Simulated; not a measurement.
## CdSe with arsenic replacing Se, one structure, two calculations

Cell: a supercell of CdSe (wurtzite type, P6_3mc) built from a COD entry, with the ions relaxed around the defect (PBE).

Space group P3m1 (No. 156); a = 8.6000, c = 14.0400 Å, γ = 120.00°.

| site | Wyckoff | site symmetry | x | y | z |
| --- | --- | --- | --- | --- | --- |
| Cd1 | 1a | 3m. | 0.0000 | 0.0000 | 0.0100 |
| Cd2 | 1a | 3m. | 0.0000 | 0.0000 | 0.4993 |
| Cd3 | 3d | .m. | 0.0051 | 0.5025 | 0.0048 |
| Cd4 | 3d | .m. | 0.9971 | 0.4986 | 0.5016 |
| Cd9 | 3d | .m. | 0.1602 | 0.8398 | 0.2508 |
| Cd10 | 3d | .m. | 0.1670 | 0.8330 | 0.7513 |
| Cd15 | 1c | 3m. | 0.6667 | 0.3333 | 0.2440 |
| Cd16 | 1c | 3m. | 0.6667 | 0.3333 | 0.7583 |
| As | 1a | 3m. | 0.0000 | 0.0000 | 0.1909 |
| Se18 | 1a | 3m. | 0.0000 | 0.0000 | 0.6884 |
| Se19 | 3d | .m. | 0.0051 | 0.5026 | 0.1919 |
| Se20 | 3d | .m. | 0.9969 | 0.4984 | 0.6899 |
| Se25 | 3d | .m. | 0.1679 | 0.8321 | 0.4415 |
| Se26 | 3d | .m. | 0.1661 | 0.8339 | 0.9378 |
| Se31 | 1c | 3m. | 0.6667 | 0.3333 | 0.4353 |
| Se32 | 1c | 3m. | 0.6667 | 0.3333 | 0.9449 |

One atom of each set is listed.

First run. Computed with an electronic-structure code: DFT, PBE, plane waves and PAW, scalar-relativistic, 420 eV cutoff, Γ-centred 3×3×2 k-points, Fermi–Dirac smearing 0.01 eV, cell charge -1.

| site | V_zz (10²¹ V/m²) | η |
| --- | --- | --- |
| Cd1 | -8.63 | 0.00 |
| Cd2 | 1.86 | 0.00 |
| Cd3 | -1.65 | 0.90 |
| Cd4 | 1.01 | 0.07 |
| Cd9 | -8.63 | 0.21 |
| Cd10 | -0.84 | 0.42 |
| Cd15 | 4.14 | 0.00 |
| Cd16 | -1.83 | 0.00 |
| As | 2.25 | 0.00 |
| Se19 | -3.94 | 0.60 |
| Se20 | -0.38 | 0.94 |
| Se25 | -3.15 | 0.25 |
| Se26 | -2.80 | 0.86 |
| Se32 | 1.83 | 0.00 |

Second run. The same atoms and settings, except that the functional is r2SCAN and the cutoff is 500 eV.

**Question.** What does the second run give?

**Answer.** 

| site | V_zz | η | change of V_zz |
| --- | --- | --- | --- |
| Cd1 | -9.70 | 0.00 | -1.07 |
| Cd2 | 2.07 | 0.00 | +0.21 |
| Cd3 | -1.78 | 0.90 | -0.13 |
| Cd4 | 1.13 | 0.07 | +0.12 |
| Cd9 | -9.64 | 0.21 | -1.01 |
| Cd10 | -0.92 | 0.41 | -0.08 |
| Cd15 | 4.47 | 0.00 | +0.33 |
| Cd16 | -1.95 | 0.00 | -0.12 |
| As | 2.22 | 0.00 | -0.03 |
| Se19 | -4.03 | 0.58 | -0.09 |
| Se20 | -0.39 | 0.94 | -0.01 |
| Se25 | -3.12 | 0.27 | +0.03 |
| Se26 | -2.77 | 0.81 | +0.03 |
| Se32 | 1.81 | 0.00 | -0.02 |

The largest change of V_zz is on Cd1, from -8.63 to -9.70. In per cent, |V_zz| changes by +7 to +12 on Cd, -1 on As, -1 to +2 on Se (all sites that start above 0.5). The table leaves out 2 of the 16 sites, with |V_zz| up to 1.11; their tensors move by 0.03 at most along any direction. The statements above cover all sites.

The defect repeats with the cell of 32 atoms, so it feels its images: sites between two images don't show the values beside a lone defect, and zeros or small values of η there can come from the images' arrangement. Cd and Se carry a gradient in the pure host already, so the values there aren't the defect's effect alone. The relaxation keeps the site symmetry 3m of the start, so the impurity can move only along its axis; a start off the site could end lower. A uniform background compensates the cell's charge. Without spin–orbit coupling (the program notes it for Cd) the gradients can shift by some per cent, and by up to a factor of two, as the program warns.
For the first run: With a gap of 0.2 eV on this mesh, small gradients can still move by 0.1 × 10²¹ V/m² or more as the k-mesh gets denser.
For the second run: With a gap of 0.6 eV on this mesh, small gradients can still move by 0.1 × 10²¹ V/m² or more as the k-mesh gets denser.

Of two timed runs behind this (inputs of 32 atoms), the shorter took 3.1 min of wall time and the longer 6.6 min, on 4 threads of Arm Neoverse V1. Launch command: `dft run input.yaml --threads 4 --pin off --max-ram 8192MiB --backend cpu --events-out ev --progress --plain --runs-dir out`. The machines were shared with other jobs. The program was a development build.
